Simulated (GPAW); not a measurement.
# MnO (Fm-3m) in GPAW: settings compared, part 2 of 2

GPAW 26.7.0. Earlier steps stand in the parts before.

**3. Band structure, LDA, collinear spin, ferromagnetic start**

File run.py:

```python
from ase.dft.bandgap import bandgap
from ase.io import read, write
from ase.units import GPa
from gpaw import GPAW, PW, setup_paths

setup_paths.insert(0, '.')

atoms = read('MnO.cif')
atoms.set_initial_magnetic_moments([4.0, 0.0])

calc = GPAW(mode=PW(800),
            xc='LDA',
            kpts={'size': (7, 7, 7), 'gamma': True},
            occupations={'name': 'fermi-dirac', 'width': 0.05},
            nbands=21,
            convergence={'density': 1e-05, 'energy': 1e-05},
            maxiter=150,
            txt='gpaw.txt')
atoms.calc = calc
energy = atoms.get_potential_energy()
forces = atoms.get_forces()
stress = atoms.get_stress()
calc.write('gs.gpw')
write('result.traj', atoms)
print(f'Energy: {energy:.6f} eV')
print('Forces (eV/A):')
print(forces.round(4))
print('Stress (GPa):', (stress / GPa).round(3))
print('Moments:', calc.get_magnetic_moments().round(3))
print('Fermi level:', round(calc.get_fermi_level(), 4), 'eV')
print(f'Gap: {bandgap(calc)[0]:.4f} eV, direct: {bandgap(calc, direct=True)[0]:.4f} eV')

path = atoms.cell.bandpath('GXWKGLUWLK,UX', npoints=80, eps=1e-4)
bs_calc = calc.fixed_density(kpts=path, symmetry='off', nbands=31,
                             convergence={'bands': 'CBM+6.0', 'eigenstates': 1e-6}, txt='bands.txt')
bs = bs_calc.band_structure()
bs.write('bs.json')
print(f'Gap on the path: {bandgap(bs_calc)[0]:.4f} eV')
```

File MnO.cif:

```cif
data_MnO
_cell_length_a 3.14508043
_cell_length_b 3.14508043
_cell_length_c 3.14508043
_cell_angle_alpha 60.00000000
_cell_angle_beta 60.00000000
_cell_angle_gamma 60.00000000
_space_group_name_H-M_alt 'P1'
_space_group_name_Hall 'P 1'
_space_group_IT_number 1
loop_
_space_group_symop_operation_xyz
'x,y,z'
loop_
_atom_site_label
_atom_site_type_symbol
_atom_site_symmetry_multiplicity
_atom_site_Wyckoff_symbol
_atom_site_fract_x
_atom_site_fract_y
_atom_site_fract_z
_atom_site_occupancy
Mn1 Mn 1 a 0.0000000000 0.0000000000 0.0000000000 1
O1 O 1 a 0.5000000000 0.5000000000 0.5000000000 1
```

Potentials or basis: PAW data sets generated in the run's folder for this functional, pw.

Command:

```bash
$ gpaw-setup -f LDA Mn O
$ OMP_NUM_THREADS=1 python run.py
```

gpaw.txt:

```text
__  _  _
 | _ |_)|_||  |
 |__||  | ||/\| - 26.7.0

Input parameters:
  mode=PW(ecut=800.0),
  convergence={'density': 1e-05, 'energy': 1e-05},
  kpts=MonkhorstPack(size=(7, 7, 7), gamma=True),
  maxiter=150,
  nbands=21,
  occupations=Occupations(name='fermi-dirac', width=0.05),
  xc=XC(name='LDA')

Diagonalizing LCAO Hamiltonian
Converting LCAO to pw mode

                 O

       Mn

Atoms  # Å, Bohr magnetons
|   | symbol |        x |        y |        z |    initial magnetic moments |
|---|--------|----------|----------|----------|-----------------------------|
| 0 |     Mn | 0.000000 | 0.000000 | 0.000000 | ( 0.0000,  0.0000,  4.0000) |
| 1 |      O | 3.145080 | 1.815813 | 1.283974 | ( 0.0000,  0.0000,  0.0000) |

Unit cell  # Å
| periodic |        x |        y |        z |  lengths |    angles |
|----------|----------|----------|----------|----------|-----------|
|      yes | 3.145080 | 0.000000 | 0.000000 | 3.145080 | 60.000000 |
|      yes | 1.572540 | 2.723720 | 0.000000 | 3.145080 | 60.000000 |
|      yes | 1.572540 | 0.907907 | 2.567947 | 3.145080 | 60.000000 |

Number of symmetries: 48
Symmetry operations  # r_c * U_cc + t_c -> r_c
|    | kind |            matrix            |
|----|------|------------------------------|
|  0 |  σ   |  1, 0, 0,  1, 0,-1,  1,-1, 0 |
|  1 |  C2  |  1, 0, 0,  1,-1, 0,  1, 0,-1 |
|  2 |  E   |  1, 0, 0,  0, 1, 0,  0, 0, 1 |
[... 186 lines left out ...]
|iter:   7| |  -18.582956c| -5.44 | -2.90 |  +4.5664|
|iter:   8| |  -18.582960c| -6.83 | -3.53 |  +4.5683|
|iter:   9| |  -18.582959c| -7.91c| -3.93 |  +4.5676|
|iter:  10| |  -18.582959c| -8.78c| -4.81 |  +4.5676|
|iter:  11| |  -18.582959c| -8.57c| -5.21c|  +4.5676|

Converged in 11 steps
Energy contributions relative to reference atoms: (reference = -33483.380042)

Energy contributions:
  Kinetic:          15.766016
  Coulomb:         -13.886981
  Zero:              0.288455
  External:          0.000000
  Xc:              -20.748369
  Entropy:          -0.004163
  Spinorbit:         0.000000
  ----------------------------
  Free energy:     -18.585041
  Extrapolated:    -18.582959

dipole moment: (-13.895909, -8.022807, -5.672981)  # |e|*Ang

Total magnetic moment: (0.000000, 0.000000, 4.567607)

Local magnetic moments
|        x |        y |        z |
|----------|----------|----------|
| 0.000000 | 0.000000 | 4.065074 |  # Mn   0
| 0.000000 | 0.000000 | 0.149805 |  # O    1

Fermi level: 7.767
Eigenvalues  # (at kpt = [0.000, 0.000, 0.000])
| band index |      eig [eV] | occ [0-1] |      eig [eV] | occ [0-1] |
|------------|---------------|-----------|---------------|-----------|
|          0 |       -72.915 |     1.000 |       -68.512 |     1.000 |
|        ... |               |           |               |           |
|          3 |       -42.050 |     1.000 |       -37.773 |     1.000 |
|          4 |       -12.338 |     1.000 |       -11.868 |     1.000 |
|          5 |         3.842 |     1.000 |         4.277 |     1.000 |
|          6 |         3.842 |     1.000 |         4.277 |     1.000 |
|          7 |         3.842 |     1.000 |         4.277 |     1.000 |
|          8 |         4.712 |     1.000 |         8.174 |     0.000 |
[... 8 lines left out ...]
|         17 |        23.913 |     0.000 |        25.504 |     0.000 |
|         18 |        27.206 |     0.000 |        28.960 |     0.000 |
|        ... |               |           |               |           |
|         20 |        27.206 |     0.000 |        28.960 |     0.000 |

No gap
No difference between direct/indirect transitions

Forces  # eV/Ang
|       x |        y |        z |
|---------|----------|----------|
| 0.00000 | -0.00000 |  0.00000 |  # Mn   0
| 0.00000 |  0.00000 | -0.00000 |  # O    1

Stress tensor  # eV/Ang^3
|         x |         y |         z |
|-----------|-----------|-----------|
|  0.096137 | -0.000000 | -0.000000 |
| -0.000000 |  0.096137 | -0.000000 |
| -0.000000 | -0.000000 |  0.096137 |

# Writing to gs.gpw (mode='')
```

stdout:

```text
Energy: -18.582959 eV
Forces (eV/A):
[[ 0. -0.  0.]
 [ 0.  0. -0.]]
Stress (GPa): [15.403 15.403 15.403 -0.    -0.    -0.   ]
Moments: [4.065 0.15 ]
Fermi level: 7.767 eV
Gap: 0.0000 eV, direct: 0.0000 eV
Gap on the path: 0.0000 eV
```

bands.txt:

```text
Diagonalizing LCAO Hamiltonian
Converting LCAO to pw mode
convergence criteria:
- Maximum integral of absolute [eigenst]ate change: 1e-06 eV^2 / valence electron
maximum number of iterations: 150

SCF iterations
|iter     | |      energy | eigst |  dens |  magmom |
[... 85 lines left out ...]
         [0.41666667, 0.41666667, 0.66666667],
         [0.40277778, 0.40277778, 0.69444444],
         [0.38888889, 0.38888889, 0.72222222],
         [0.375     , 0.375     , 0.75      ],
         [0.625     , 0.25      , 0.625     ],
         [0.59375   , 0.1875    , 0.59375   ],
         [0.5625    , 0.125     , 0.5625    ],
         [0.53125   , 0.0625    , 0.53125   ],
         [0.5       , 0.        , 0.5       ]])),
  maxiter=150,
  nbands=31,
  occupations=Occupations(name='fermi-dirac', width=0.05),
  symmetry=Symmetry(point_group=False, time_reversal=False),
  xc=XC(name='LDA')
```

Run time: 39 s. Hardware: 1 thread of Intel Xeon 6975P-C (Granite Rapids), shared host; peak memory 0.3 GiB.

Results:

```yaml
Free_energy: -18.5850 eV
Pressure: -15.4 GPa
Band_gap_along_the_path: none (metal or under the smearing width)
Net_moment: 4.57 μB per cell
Site_moments: Mn +4.07; O +0.15 μB
```

Levels at the corners of the path, in eV from the Fermi level:
Spin up:
```csv
point,band 11,band 12,band 13,band 14
Γ,-3.06,-2.55,-2.55,-0.53
X,-1.81,-1.81,-1.72,4.89
W,-1.81,-1.81,-0.79,6.88
K,-1.77,-1.47,-0.83,6.26
Γ,-3.06,-2.55,-2.55,-0.53
L,-1.71,0.34,0.34,3.37
U,-1.77,-1.47,-0.83,6.26
W,-1.81,-1.81,-0.79,6.88
L,-1.71,0.34,0.34,3.37
K,-1.77,-1.47,-0.83,6.26
U,-1.77,-1.47,-0.83,6.26
X,-1.81,-1.81,-1.72,4.89
```
Spin down:
| point | band 5 | band 6 | band 7 | band 8 | band 9 | band 10 | band 11 | band 12 |
| --- | --- | --- | --- | --- | --- | --- | --- | --- |
| Γ | -19.63 | -3.49 | -3.49 | -3.49 | 0.41 | 0.41 | 0.41 | 0.53 |
| X | -18.65 | -6.56 | -4.47 | -4.47 | -1.17 | 1.69 | 1.93 | 2.15 |
| W | -18.57 | -5.84 | -5.84 | -5.38 | 0.97 | 0.97 | 1.90 | 2.15 |
| K | -18.59 | -6.21 | -5.86 | -4.79 | 0.12 | 1.89 | 1.93 | 2.12 |
| Γ | -19.63 | -3.49 | -3.49 | -3.49 | 0.41 | 0.41 | 0.41 | 0.53 |
| L | -18.65 | -7.54 | -5.00 | -5.00 | 1.65 | 1.69 | 1.69 | 3.46 |
| U | -18.59 | -6.21 | -5.86 | -4.79 | 0.12 | 1.89 | 1.93 | 2.12 |
| W | -18.57 | -5.84 | -5.84 | -5.38 | 0.97 | 0.97 | 1.90 | 2.15 |
| L | -18.65 | -7.54 | -5.00 | -5.00 | 1.65 | 1.69 | 1.69 | 3.46 |
| K | -18.59 | -6.21 | -5.86 | -4.79 | 0.12 | 1.89 | 1.93 | 2.12 |
| U | -18.59 | -6.21 | -5.86 | -4.79 | 0.12 | 1.89 | 1.93 | 2.12 |
| X | -18.65 | -6.56 | -4.47 | -4.47 | -1.17 | 1.69 | 1.93 | 2.15 |

Caveat: so large a pressure means that the cell lies far from this level's equilibrium, or that cutoff or potentials fall short; a cell with one magnetic atom can't hold antiferromagnetic order, which such compounds often take; semilocal functionals often make such compounds metallic where correlation or magnetic order opens a gap, which also shifts bond lengths.

**4. Equation of state, LDA, collinear spin, ferromagnetic start**

File run.py:

```python
import spglib
from ase import Atoms
from ase.eos import EquationOfState
from ase.io import Trajectory, read
from ase.units import GPa
from gpaw import GPAW, PW

atoms = read('MnO.cif')
cell, positions, numbers = spglib.find_primitive(
    (atoms.cell[:], atoms.get_scaled_positions(), atoms.numbers), symprec=1e-4)
atoms = Atoms(numbers, cell=cell, scaled_positions=positions, pbc=True)
atoms.set_initial_magnetic_moments([4.0, 0.0])

traj = Trajectory('eos.traj', 'w')
volumes, energies = [], []
for x in [0.94, 0.96, 0.98, 1.0, 1.02, 1.04, 1.06]:
    a = atoms.copy()
    a.set_cell(atoms.cell * x**(1 / 3), scale_atoms=True)
    calc = GPAW(mode=PW(800),
                xc='LDA',
                kpts={'size': (7, 7, 7), 'gamma': True},
                occupations={'name': 'fermi-dirac', 'width': 0.05},
                nbands=21,
                convergence={'density': 1e-05, 'energy': 1e-05},
                maxiter=150,
                txt=f'eos-{x:.2f}.txt')
    a.calc = calc
    energies.append(a.get_potential_energy(force_consistent=True))
    volumes.append(a.get_volume())
    p = -a.get_stress()[:3].mean() / GPa
    calc.write(f'eos-{x:.2f}.gpw')
    traj.write(a)
    print(f'{x:.2f} {volumes[-1]:10.4f} A^3 {energies[-1]:14.6f} eV {p:9.3f} GPa', flush=True)

v0, e0, B = EquationOfState(volumes, energies, eos='birchmurnaghan').fit()
print(f'V0 = {v0:.4f} A^3, E0 = {e0:.6f} eV, B0 = {B / GPa:.2f} GPa')
```

File MnO.cif:

```cif
data_MnO
_cell_length_a 4.44781541
_cell_length_b 4.44781541
_cell_length_c 4.44781541
_cell_angle_alpha 90.00000000
_cell_angle_beta 90.00000000
_cell_angle_gamma 90.00000000
_space_group_name_H-M_alt 'Fm-3m'
_space_group_name_Hall '-F 4 2 3'
_space_group_IT_number 225
loop_
_space_group_symop_operation_xyz
'x,y,z'
'-x,-y,-z'
'-y,x,z'
'y,-x,-z'
'-x,-y,z'
'x,y,-z'
'y,-x,z'
'-y,x,-z'
'x,-y,-z'
'-x,y,z'
'-y,-x,-z'
'y,x,z'
'-x,y,-z'
'x,-y,z'
'y,x,-z'
'-y,-x,z'
'z,x,y'
'-z,-x,-y'
'z,-y,x'
'-z,y,-x'
'z,-x,-y'
'-z,x,y'
'z,y,-x'
'-z,-y,x'
'-z,x,-y'
'z,-x,y'
'-z,-y,-x'
'z,y,x'
'-z,-x,y'
'z,x,-y'
'-z,y,x'
'z,-y,-x'
'y,z,x'
'-y,-z,-x'
'x,z,-y'
'-x,-z,y'
'-y,z,-x'
'y,-z,x'
'-x,z,y'
'x,-z,-y'
'-y,-z,x'
'y,z,-x'
'-x,-z,-y'
'x,z,y'
'y,-z,-x'
'-y,z,x'
'x,-z,y'
'-x,z,-y'
'x,y+1/2,z+1/2'
'-x,-y+1/2,-z+1/2'
'-y,x+1/2,z+1/2'
'y,-x+1/2,-z+1/2'
[... 63 lines left out ...]
'-z+1/2,y,-x+1/2'
'z+1/2,-x,-y+1/2'
'-z+1/2,x,y+1/2'
'z+1/2,y,-x+1/2'
'-z+1/2,-y,x+1/2'
'-z+1/2,x,-y+1/2'
'z+1/2,-x,y+1/2'
'-z+1/2,-y,-x+1/2'
'z+1/2,y,x+1/2'
'-z+1/2,-x,y+1/2'
'z+1/2,x,-y+1/2'
'-z+1/2,y,x+1/2'
'z+1/2,-y,-x+1/2'
'y+1/2,z,x+1/2'
'-y+1/2,-z,-x+1/2'
'x+1/2,z,-y+1/2'
'-x+1/2,-z,y+1/2'
'-y+1/2,z,-x+1/2'
'y+1/2,-z,x+1/2'
'-x+1/2,z,y+1/2'
'x+1/2,-z,-y+1/2'
'-y+1/2,-z,x+1/2'
'y+1/2,z,-x+1/2'
'-x+1/2,-z,-y+1/2'
'x+1/2,z,y+1/2'
'y+1/2,-z,-x+1/2'
'-y+1/2,z,x+1/2'
'x+1/2,-z,y+1/2'
'-x+1/2,z,-y+1/2'
'x+1/2,y+1/2,z'
'-x+1/2,-y+1/2,-z'
'-y+1/2,x+1/2,z'
'y+1/2,-x+1/2,-z'
'-x+1/2,-y+1/2,z'
'x+1/2,y+1/2,-z'
'y+1/2,-x+1/2,z'
'-y+1/2,x+1/2,-z'
'x+1/2,-y+1/2,-z'
'-x+1/2,y+1/2,z'
'-y+1/2,-x+1/2,-z'
'y+1/2,x+1/2,z'
'-x+1/2,y+1/2,-z'
'x+1/2,-y+1/2,z'
'y+1/2,x+1/2,-z'
'-y+1/2,-x+1/2,z'
'z+1/2,x+1/2,y'
'-z+1/2,-x+1/2,-y'
'z+1/2,-y+1/2,x'
'-z+1/2,y+1/2,-x'
'z+1/2,-x+1/2,-y'
'-z+1/2,x+1/2,y'
'z+1/2,y+1/2,-x'
'-z+1/2,-y+1/2,x'
'-z+1/2,x+1/2,-y'
'z+1/2,-x+1/2,y'
'-z+1/2,-y+1/2,-x'
'z+1/2,y+1/2,x'
'-z+1/2,-x+1/2,y'
'z+1/2,x+1/2,-y'
'-z+1/2,y+1/2,x'
'z+1/2,-y+1/2,-x'
'y+1/2,z+1/2,x'
'-y+1/2,-z+1/2,-x'
'x+1/2,z+1/2,-y'
'-x+1/2,-z+1/2,y'
'-y+1/2,z+1/2,-x'
'y+1/2,-z+1/2,x'
'-x+1/2,z+1/2,y'
'x+1/2,-z+1/2,-y'
'-y+1/2,-z+1/2,x'
'y+1/2,z+1/2,-x'
'-x+1/2,-z+1/2,-y'
'x+1/2,z+1/2,y'
'y+1/2,-z+1/2,-x'
'-y+1/2,z+1/2,x'
'x+1/2,-z+1/2,y'
'-x+1/2,z+1/2,-y'
loop_
_atom_site_label
_atom_site_type_symbol
_atom_site_symmetry_multiplicity
_atom_site_Wyckoff_symbol
_atom_site_fract_x
_atom_site_fract_y
_atom_site_fract_z
_atom_site_occupancy
Mn1 Mn 4 a 0.0000000000 0.0000000000 0.0000000000 1
O1 O 4 b 0.5000000000 0.0000000000 0.0000000000 1
```

Potentials or basis: the program's PAW data sets (release 1.2.1) made for this functional, pw.

Command:

```bash
$ OMP_NUM_THREADS=1 python run.py
```

Run time: 94 s. Hardware: 1 thread of Intel Xeon 6975P-C (Granite Rapids), shared host; peak memory 0.27 GiB.

The run converged. Its results:

```
Equilibrium volume : 9.78 Å³/atom (rough: see the caveat)
Bulk modulus       : 162 GPa (rough)
```

Energy against volume, from the lowest point:
| volume (Å³/atom) | energy (meV/atom) |
| --- | --- |
| 10.339 | 0.00 |
| 10.559 | 13.31 |
| 10.779 | 29.25 |
| 10.999 | 48.54 |
| 11.219 | 70.99 |
| 11.439 | 95.86 |
| 11.659 | 122.42 |

Caveat: the minimum lies near or beyond the end of the volumes run.
